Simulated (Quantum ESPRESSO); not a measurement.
# AlAs (F-43m) in Quantum ESPRESSO: further runs

The runs below take AlAs through band structure, single point, equation of state, with PBE, LDA.

Program: Quantum ESPRESSO 7.5. These are calculated values, not measurements. Logs are shortened: lines on timing, memory, paths and dates and some standing lists are left out, and cuts for length are marked.

## (1) Starting point

The structure is cubic, space group F-43m (No. 216). The conventional cell has a = 5.661 Å, b = 5.661 Å, c = 5.661 Å, α = 90.00°, β = 90.00°, γ = 90.00°. Around As (site symmetry -43m) lie 4 Al at 2.45 Å. Al (site symmetry -43m) is surrounded by 4 As at 2.45 Å.

## (2) Band structure, PBE, spin-orbit coupling, no magnetisation

The input, pw.in:

```
&CONTROL
  calculation = 'scf'
  prefix = 'pwscf'
  outdir = './tmp'
  pseudo_dir = './pseudo'
  tprnfor = .true.
  tstress = .true.
  disk_io = 'low'
/
&SYSTEM
  ibrav = 0
  nat = 2
  ntyp = 2
  ecutwfc = 84
  nbnd = 30
  occupations = 'smearing'
  smearing = 'fd'
  degauss = 0.00367493
  noncolin = .true.
  lspinorb = .true.
/
&ELECTRONS
  conv_thr = 4d-10
  electron_maxstep = 120
  mixing_beta = 0.5
/
ATOMIC_SPECIES
As    74.9216 As.upf
Al    26.9815 Al.upf
CELL_PARAMETERS bohr
   0.0000000000    5.3486808231    5.3486808231
   5.3486808231    0.0000000000    5.3486808231
   5.3486808231    5.3486808231    0.0000000000
ATOMIC_POSITIONS bohr
As     8.0230212347    8.0230212347    8.0230212347
Al     0.0000000000    0.0000000000    0.0000000000
K_POINTS automatic
8 8 8 0 0 0
```

The input, pp_density.in:

```
&INPUTPP
  prefix = 'pwscf'
  outdir = './tmp'
  filplot = 'density.dat'
  plot_num = 0
/
&PLOT
  nfile = 1
  filepp(1) = 'density.dat'
  iflag = 3
  output_format = 6
  fileout = 'density.cube'
/
```

The input, pp_potential.in:

```
&INPUTPP
  prefix = 'pwscf'
  outdir = './tmp'
  filplot = 'potential.dat'
  plot_num = 11
/
&PLOT
  nfile = 1
  filepp(1) = 'potential.dat'
  iflag = 3
  output_format = 6
  fileout = 'potential.cube'
/
```

The input, bands.in:

```
&CONTROL
  calculation = 'bands'
  prefix = 'pwscf'
  outdir = './tmp'
  pseudo_dir = './pseudo'
  disk_io = 'low'
  verbosity = 'high'
/
&SYSTEM
  ibrav = 0
  nat = 2
  ntyp = 2
  ecutwfc = 84
  nbnd = 30
  occupations = 'smearing'
  smearing = 'fd'
  degauss = 0.00367493
  noncolin = .true.
  lspinorb = .true.
/
&ELECTRONS
  conv_thr = 1d-08
  electron_maxstep = 120
  mixing_beta = 0.5
  diago_full_acc = .true.
/
ATOMIC_SPECIES
As    74.9216 As.upf
Al    26.9815 Al.upf
CELL_PARAMETERS bohr
   0.0000000000    5.3486808231    5.3486808231
   5.3486808231    0.0000000000    5.3486808231
   5.3486808231    5.3486808231    0.0000000000
ATOMIC_POSITIONS bohr
As     8.0230212347    8.0230212347    8.0230212347
Al     0.0000000000    0.0000000000    0.0000000000
K_POINTS crystal
60
 0.0000000000  0.0000000000  0.0000000000 1
 0.0625000000  0.0000000000  0.0625000000 1
 0.1250000000  0.0000000000  0.1250000000 1
 0.1875000000  0.0000000000  0.1875000000 1
 0.2500000000  0.0000000000  0.2500000000 1
 0.3125000000  0.0000000000  0.3125000000 1
 0.3750000000  0.0000000000  0.3750000000 1
 0.4375000000  0.0000000000  0.4375000000 1
 0.5000000000  0.0000000000  0.5000000000 1
 0.5000000000  0.0625000000  0.5625000000 1
 0.5000000000  0.1250000000  0.6250000000 1
 0.5000000000  0.1875000000  0.6875000000 1
 0.5000000000  0.2500000000  0.7500000000 1
 0.4375000000  0.3125000000  0.7500000000 1
 0.3750000000  0.3750000000  0.7500000000 1
 0.3375000000  0.3375000000  0.6750000000 1
 0.3000000000  0.3000000000  0.6000000000 1
 0.2625000000  0.2625000000  0.5250000000 1
 0.2250000000  0.2250000000  0.4500000000 1
 0.1875000000  0.1875000000  0.3750000000 1
 0.1500000000  0.1500000000  0.3000000000 1
 0.1125000000  0.1125000000  0.2250000000 1
 0.0750000000  0.0750000000  0.1500000000 1
 0.0375000000  0.0375000000  0.0750000000 1
 0.0000000000  0.0000000000  0.0000000000 1
 0.0625000000  0.0625000000  0.0625000000 1
 0.1250000000  0.1250000000  0.1250000000 1
 0.1875000000  0.1875000000  0.1875000000 1
 0.2500000000  0.2500000000  0.2500000000 1
 0.3125000000  0.3125000000  0.3125000000 1
 0.3750000000  0.3750000000  0.3750000000 1
 0.4375000000  0.4375000000  0.4375000000 1
 0.5000000000  0.5000000000  0.5000000000 1
 0.5250000000  0.4500000000  0.5250000000 1
 0.5500000000  0.4000000000  0.5500000000 1
 0.5750000000  0.3500000000  0.5750000000 1
 0.6000000000  0.3000000000  0.6000000000 1
 0.6250000000  0.2500000000  0.6250000000 1
 0.5833333333  0.2500000000  0.6666666667 1
 0.5416666667  0.2500000000  0.7083333333 1
 0.5000000000  0.2500000000  0.7500000000 1
 0.5000000000  0.2857142857  0.7142857143 1
 0.5000000000  0.3214285714  0.6785714286 1
 0.5000000000  0.3571428571  0.6428571429 1
 0.5000000000  0.3928571429  0.6071428571 1
 0.5000000000  0.4285714286  0.5714285714 1
 0.5000000000  0.4642857143  0.5357142857 1
 0.5000000000  0.5000000000  0.5000000000 1
 0.4821428571  0.4821428571  0.5357142857 1
 0.4642857143  0.4642857143  0.5714285714 1
 0.4464285714  0.4464285714  0.6071428571 1
 0.4285714286  0.4285714286  0.6428571429 1
 0.4107142857  0.4107142857  0.6785714286 1
 0.3928571429  0.3928571429  0.7142857143 1
 0.3750000000  0.3750000000  0.7500000000 1
 0.6250000000  0.2500000000  0.6250000000 1
 0.5937500000  0.1875000000  0.5937500000 1
 0.5625000000  0.1250000000  0.5625000000 1
 0.5312500000  0.0625000000  0.5312500000 1
 0.5000000000  0.0000000000  0.5000000000 1
```

Potentials or basis: PseudoDojo 0.4 FR PBE standard.

On the command line:

```bash
$ OMP_NUM_THREADS=1 pw.x -in pw.in > pw.out
$ OMP_NUM_THREADS=1 pp.x -in pp_density.in > pp_density.out
$ OMP_NUM_THREADS=1 pp.x -in pp_potential.in > pp_potential.out
$ OMP_NUM_THREADS=1 pw.x -in bands.in > bands.out
```

pw.out:

```text
This program is part of the open-source Quantum ESPRESSO suite
     for quantum simulation of materials; please cite
         "P. Giannozzi et al., J. Phys.:Condens. Matter 21 395502 (2009);
         "P. Giannozzi et al., J. Phys.:Condens. Matter 29 465901 (2017);
         "P. Giannozzi et al., J. Chem. Phys. 152 154105 (2020);
     in publications or presentations arising from this work. More details at

     Message from routine setup:
     using ibrav=0 with symmetry is DISCOURAGED, use correct ibrav instead

     G-vector sticks info
     --------------------
     sticks:   dense  smooth     PW     G-vecs:    dense   smooth      PW
     Sum        1333    1333    379                31879    31879    5029

     Using Slab Decomposition

     bravais-lattice index     =            0
     lattice parameter (alat)  =       7.5642  a.u.
     unit-cell volume          =     306.0343 (a.u.)^3
     number of atoms/cell      =            2
     number of atomic types    =            2
     number of electrons       =        18.00
     number of Kohn-Sham states=           30
     kinetic-energy cutoff     =      84.0000  Ry
     charge density cutoff     =     336.0000  Ry
     scf convergence threshold =      4.0E-10
     mixing beta               =       0.5000
     number of iterations used =            8  plain     mixing
     Exchange-correlation= PBE
                           (   1   4   3   4   0   0   0)
     Non magnetic calculation with spin-orbit

     celldm(1)=   7.564177  celldm(2)=   0.000000  celldm(3)=   0.000000
     celldm(4)=   0.000000  celldm(5)=   0.000000  celldm(6)=   0.000000

     crystal axes: (cart. coord. in units of alat)
               a(1) = (   0.000000   0.707107   0.707107 )
               a(2) = (   0.707107   0.000000   0.707107 )
               a(3) = (   0.707107   0.707107   0.000000 )

     reciprocal axes: (cart. coord. in units 2 pi/alat)
               b(1) = ( -0.707107  0.707107  0.707107 )
               b(2) = (  0.707107 -0.707107  0.707107 )
               b(3) = (  0.707107  0.707107 -0.707107 )

     PseudoPot. # 1 for As read from file:
     As.upf
     Pseudo is Norm-conserving + core correction, Zval = 15.0
     Generated using ONCVPSP code by D. R. Hamann
     Using radial grid of 1358 points, 10 beta functions with:
                l(1) =   0
                l(2) =   0
                l(3) =   1
                l(4) =   1
                l(5) =   1
                l(6) =   1
                l(7) =   2
                l(8) =   2
                l(9) =   2
               l(10) =   2

     PseudoPot. # 2 for Al read from file:
     Al.upf
     Pseudo is Norm-conserving + core correction, Zval =  3.0
     Generated using ONCVPSP code by D. R. Hamann
     Using radial grid of 1876 points, 10 beta functions with:
                l(1) =   0
                l(2) =   0
                l(3) =   1
                l(4) =   1
                l(5) =   1
                l(6) =   1
                l(7) =   2
                l(8) =   2
                l(9) =   2
               l(10) =   2

     atomic species   valence    mass     pseudopotential
     As               15.00    74.92160     As( 1.00)
     Al                3.00    26.98150     Al( 1.00)

     24 Sym. Ops. (no inversion) found

   Cartesian axes

     site n.     atom                  positions (alat units)
         1        As     tau(   1) = (   1.0606602   1.0606602   1.0606602  )
         2        Al     tau(   2) = (   0.0000000   0.0000000   0.0000000  )

     number of k points=    29  Fermi-Dirac smearing, width (Ry)=  0.0037
                       cart. coord. in units 2pi/alat
        k(    1) = (   0.0000000   0.0000000   0.0000000), wk =   0.0019531
        k(    2) = (   0.0883883   0.0883883  -0.0883883), wk =   0.0156250
        k(    3) = (   0.1767767   0.1767767  -0.1767767), wk =   0.0156250
        k(    4) = (   0.2651650   0.2651650  -0.2651650), wk =   0.0156250
        k(    5) = (  -0.3535534  -0.3535534   0.3535534), wk =   0.0078125
        k(    6) = (   0.1767767   0.0000000   0.0000000), wk =   0.0117188
[... 21 lines left out ...]
        k(   28) = (  -0.7071068   0.1767767  -0.0000000), wk =   0.0234375
        k(   29) = (  -0.7071068   0.3535534   0.0000000), wk =   0.0117188

     Dense  grid:    31879 G-vectors     FFT dimensions: (  45,  45,  45)

     Initial potential from superposition of free atoms

     starting charge      17.9973, renormalised to      18.0000
     Starting wfcs are   26 randomized atomic wfcs +    4 random wfcs

     Self-consistent Calculation

     iteration #  1     ecut=    84.00 Ry     beta= 0.50
     Davidson diagonalization with overlap
     ethr =  1.00E-02,  avg # of iterations =  6.1

     Threshold (ethr) on eigenvalues was too large:
     Diagonalizing with lowered threshold

     Davidson diagonalization with overlap
     ethr =  3.56E-04,  avg # of iterations =  2.8

     total energy              =    -216.78295635 Ry
     estimated scf accuracy    <       0.06419725 Ry
[... 50 lines left out ...]
     iteration #  9     ecut=    84.00 Ry     beta= 0.50
     Davidson diagonalization with overlap
     ethr =  1.86E-11,  avg # of iterations =  2.0

     End of self-consistent calculation

          k = 0.0000 0.0000 0.0000 (  3943 PWs)   bands (ev):

   -28.3659 -28.3659 -28.3659 -28.3659 -27.6433 -27.6433 -27.6364 -27.6364
   -27.6364 -27.6364  -5.3659  -5.3659   6.3021   6.3021   6.6013   6.6013
     6.6013   6.6013   8.5506   8.5506  10.7776  10.7776  10.8103  10.8103
    10.8103  10.8103  15.3958  15.5493  15.5495  15.5495
[... 129 lines left out ...]
   -28.3655 -28.3654 -28.3651 -28.3650 -27.6425 -27.6422 -27.6361 -27.6360
   -27.6357 -27.6357  -3.4325  -3.4310   1.3036   1.3632   3.0458   3.1340
     4.7018   4.7050   8.7406   8.7500  11.4539  11.5091  14.6688  14.6707
    14.8198  14.8528  15.2213  15.2925  16.2886  16.2945

          k =-0.7071 0.0000 0.0000 (  3984 PWs)   bands (ev):

   -28.3655 -28.3655 -28.3650 -28.3650 -27.6424 -27.6424 -27.6360 -27.6360
   -27.6357 -27.6357  -3.4013  -3.4013   1.0767   1.0767   4.2676   4.2676
     4.3929   4.3929   7.9415   7.9415   8.8058   8.8058  16.7555  16.7555
    16.8914  16.8914  18.2675  18.2675  19.1593  19.1636
[... 38 lines left out ...]
   -28.3655 -28.3654 -28.3652 -28.3650 -27.6425 -27.6422 -27.6362 -27.6361
   -27.6357 -27.6357  -3.5750  -3.5737   1.4858   1.5544   3.1032   3.2040
     4.5985   4.6420  10.1542  10.1992  11.7792  11.7867  12.5132  12.5921
    14.2963  14.3189  15.0492  15.1220  16.4646  16.5011

          k =-0.7071 0.1768-0.0000 (  3982 PWs)   bands (ev):

   -28.3655 -28.3654 -28.3651 -28.3650 -27.6425 -27.6422 -27.6360 -27.6359
   -27.6358 -27.6357  -3.3861  -3.3849   1.2065   1.2443   3.7506   3.8392
     3.9769   3.9853   9.0013   9.0049   9.8884   9.9328  14.6252  14.6353
    15.3260  15.4089  17.0293  17.1537  18.8839  18.8866

          k =-0.7071 0.3536 0.0000 (  3996 PWs)   bands (ev):

   -28.3655 -28.3652 -28.3652 -28.3650 -27.6425 -27.6421 -27.6359 -27.6359
   -27.6359 -27.6357  -3.3704  -3.3686   1.3834   1.4556   3.2572   3.3845
     3.6848   3.6897  10.8298  10.8315  12.0966  12.2061  12.2070  12.2202
    12.5737  12.5742  17.0410  17.1762  18.8743  18.8759

     the Fermi energy is     7.2654 ev

!    total energy              =    -216.78898578 Ry
     estimated scf accuracy    <          2.9E-11 Ry
     smearing contrib. (-TS)   =      -0.00000000 Ry
     internal energy E=F+TS    =    -216.78898578 Ry

     The total energy is F=E-TS. E is the sum of the following terms:
     one-electron contribution =    -134.95456247 Ry
     hartree contribution      =      74.89451074 Ry
     xc contribution           =     -49.69020800 Ry
     ewald contribution        =    -107.03872604 Ry

     convergence has been achieved in   9 iterations

     Forces acting on atoms (cartesian axes, Ry/au):

     atom    1 type  1   force =     0.00000000   -0.00000000    0.00000000
     atom    2 type  2   force =    -0.00000000   -0.00000000   -0.00000000

     Total force =     0.000000     Total SCF correction =     0.000000

     Computing stress (Cartesian axis) and pressure

          total   stress  (Ry/bohr**3)                   (kbar)     P=       25.95
   0.00017640  -0.00000000  -0.00000000           25.95       -0.00       -0.00
  -0.00000000   0.00017640  -0.00000000           -0.00       25.95       -0.00
  -0.00000000  -0.00000000   0.00017640           -0.00       -0.00       25.95

=------------------------------------------------------------------------------=
   JOB DONE.
=------------------------------------------------------------------------------=
```

Wall time 4.5 min (1 thread of Arm Neoverse V2, shared host); peak memory 0.27 GiB.

Results:

```yaml
Free_energy: -2949.5644 eV
Pressure: 2.6 GPa
Band_gap_on_the_k_mesh: 1.34 eV, indirect (least direct gap 1.95 eV)
Band_gap_along_the_path: 1.34 eV, indirect (least direct gap 1.95 eV)
```

Levels at the corners of the path, in eV from the valence-band top:
```
point  band 16  band 17  band 18  band 19  band 20  band 21
    Γ     0.00     0.00     0.00     1.95     1.95     4.18
    X    -2.33    -2.21    -2.21     1.34     1.34     2.20
    W    -3.22    -2.92    -2.91     4.23     4.23     5.50
    K    -3.47    -1.90    -1.90     2.14     2.15     4.85
    Γ     0.00     0.00     0.00     1.95     1.95     4.18
    L    -1.01    -0.84    -0.84     2.05     2.05     4.58
    U    -3.47    -1.90    -1.90     2.14     2.15     4.85
    W    -3.22    -2.92    -2.91     4.23     4.23     5.50
    L    -1.01    -0.84    -0.84     2.05     2.05     4.58
    K    -3.47    -1.90    -1.90     2.14     2.15     4.85
    U    -3.47    -1.90    -1.90     2.14     2.15     4.85
    X    -2.33    -2.21    -2.21     1.34     1.34     2.20
```

Caveat: some levels on the path didn't converge. PBE gaps usually lie below the measured ones, often by a third to a half.

(Part 1 of 2 ends here.)
